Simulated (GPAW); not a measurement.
Si2Ni:

```
CELL_PARAMETERS angstrom
0.00000 2.70300 2.70300
2.70300 0.00000 2.70300
2.70300 2.70300 0.00000
ATOMIC_POSITIONS crystal
Ni 0.00000 0.00000 0.00000
Si 0.75000 0.75000 0.75000
Si 0.25000 0.25000 0.25000
```

- Program: GPAW 26.7.0
- Task: relaxation of cell and atoms
- Functional: revPBE
- Potentials or basis: the program's PAW data sets (release 1.2.1) made for this functional
- Cutoff: 600 eV
- Basis: pw
- k mesh: 9 × 9 × 9
- Occupations: fermi-dirac, width 0.05 eV
- Spin: collinear spin, ferromagnetic start
- Starting moments: [1.0, 0.0, 0.0] μB

At the start: pressure 7.2 GPa; volume 13.17 Å³/atom.

Where does the relaxation end?

Over 4 steps the energy falls by 14.2 meV/atom and the volume is 13.80 Å³/atom (+4.8 %); space group Fm-3m (No. 225, to 0.05 Å); moment 0.00 μB per cell.

Step by step:
```tsv
step	energy change (eV)	largest force (eV/Å)	pressure (GPa)	volume (Å³)
1	0.0000	0.0000	7.19	39.50
2	-0.0138	0.0000	5.81	39.83
3	-0.0426	0.0000	0.21	41.34
4	-0.0427	0.0000	0.01	41.40
```

Final structure:
```
Ni Si
1.0
     0.00000    2.74569    2.74569
     2.74569    0.00000    2.74569
     2.74569    2.74569    0.00000
Ni Si
1 2
Direct
  0.00000 0.00000 0.00000
  0.75000 0.75000 0.75000
  0.25000 0.25000 0.25000
```

Caveat: each step starts from the last one's moments, so a moment once lost doesn't come back; the stock nickel data set gives pressures a few GPa off other programs; the real-space grid changes only in steps as the cell moves.

The revPBE cell relaxation behind this (3 atoms in its input) needed 2.8 min (wall time) on one thread of Arm Neoverse V2. The host was shared with other jobs.
